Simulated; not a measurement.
The system is Cu3N.

```
CELL_PARAMETERS angstrom
3.80700 0.00000 0.00000
0.00000 3.80700 0.00000
0.00000 0.00000 3.80700
ATOMIC_POSITIONS crystal
Cu 0.00000 0.00000 0.50000
Cu 0.00000 0.50000 0.00000
Cu 0.50000 0.00000 0.00000
N 0.00000 0.00000 0.00000
```

* Program: an electronic-structure code
* Task: relaxation of cell and atoms
* Functional: RPBE
* Potentials or basis: built-in PAW
* Cutoff: 420 eV (not typed: the program's choice for these potentials)
* k mesh: 7 × 7 × 7
* Occupations: fermi-dirac, width 0.05 eV
* Spin: no spin polarisation

At the start: volume 13.79 Å³/atom.

Question: Where does the relaxation end?

Answer: It ends after 7 steps and the volume is 14.49 Å³/atom (+5.0 %); space group Pm-3m (No. 221, to 0.05 Å).

The path:
```csv
step,energy change (eV),largest force (eV/Å),volume (Å³)
1,0.0000,0.0000,55.18
2,-0.0289,0.0000,56.28
3,-0.0425,0.0000,57.77
4,-0.0424,0.0000,57.90
5,-0.0468,0.0000,57.90
6,-0.0468,0.0000,57.94
7,-0.0468,0.0000,57.94
```

Final structure:
```yaml
crystal:
  lattice:
    - [3.86956, 0.00000, 0.00000]
    - [0.00000, 3.86956, 0.00000]
    - [0.00000, 0.00000, 3.86956]
  atoms:
    - { symbol: Cu, position: [0.00000, 0.00000, 0.50000] }
    - { symbol: Cu, position: [0.00000, 0.50000, 0.00000] }
    - { symbol: Cu, position: [0.50000, 0.00000, 0.00000] }
    - { symbol: N, position: [0.00000, 0.00000, 0.00000] }
```

Caveat: the plane-wave basis is chosen anew once the cell has moved, so the energies of steps on either side of that aren't comparable; the PAW data sets come from PBE, with cores solved anew for the run's functional, which leaves a small shift of forces and pressure.

Cost: the RPBE cell relaxation behind this (4 atoms in its input) took 17 s (wall time) on 2 threads of Intel Xeon at 2.5 GHz (Skylake/Cascade Lake), with a peak memory of 0.38 GiB. Launch command: `dft run input.yaml --threads 2 --pin off --max-ram 5632MiB --backend cpu --events-out ev --progress --plain --runs-dir out`. The host was shared, so the time is rough. The program was a development build.
